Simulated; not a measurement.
**TePb: equation of state with rPW86-PBE+rVV10**

TePb:

```
Pb Te
1.0
     0.00000    3.23100    3.23100
     3.23100    0.00000    3.23100
     3.23100    3.23100    0.00000
Pb Te
1 1
Direct
  0.00000 0.00000 0.00000
  0.50000 0.50000 0.50000
```

```yaml
Program: an electronic-structure code
Task: equation of state
Functional: rPW86-PBE
Dispersion: rVV10
Potentials_or_basis: built-in PAW
Cutoff: 420 eV
Density_cutoff: 2100 eV
k_mesh: 7 × 7 × 7
Occupations: fermi-dirac, width 0.05 eV
Spin: no spin polarisation
```

```
Equilibrium volume : 35.88 Å³/atom (rough: see the caveat)
Bulk modulus       : 40 GPa (rough)
```

Energy against volume, from the lowest point:
```tsv
volume (Å³/atom)	energy (meV/atom)
31.706	76.35
32.380	51.64
33.055	32.40
33.730	18.07
34.404	8.18
35.079	2.28
35.753	0.00
```

All runs of the series together: 10 s on 2 threads of Arm Neoverse V2 (shared host).

Caveat: the potentials were made for another functional, which shifts forces and pressure; the minimum lies near or beyond the end of the volumes run. The run has no spin-orbit coupling, so splittings on Pb, Te are missing.
